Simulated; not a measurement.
**Ca2As: computed properties**

Method: DFT PBE, scalar-relativistic, plane waves, PAW.

Plane waves to 420 eV, a k mesh through Γ of 12×12×12 on the computed 6-atom cell and Gaussian smearing (0.10 eV); no spin polarisation.

The structure is relaxed at this level of theory with its symmetry kept. Whether it is the stable form of this composition wasn't checked.

```
Ca As
1.0
    -2.28574    2.28574    7.92940
     2.28574   -2.28574    7.92940
     2.28574    2.28574   -7.92940
Ca As
4 2
Direct
  0.50000 0.00000 0.50000
  0.00000 0.50000 0.50000
  0.32070 0.32070 0.00000
  0.67930 0.67930 0.00000
  0.13424 0.13424 0.00000
  0.86576 0.86576 0.00000
```

**Question.** Formation energy from the elements' standard states (uncorrected)?

**Answer.** -0.948 eV/atom.

**Question.** Density of states at the Fermi level?

**Answer.** 1.72 states/eV per cell.

Time and hardware: 3 timed runs behind this took 4 s to 4.2 min of wall time each, on one thread (processor not recorded). Of these: PBE single point, 4.2 min. The program was a development build.
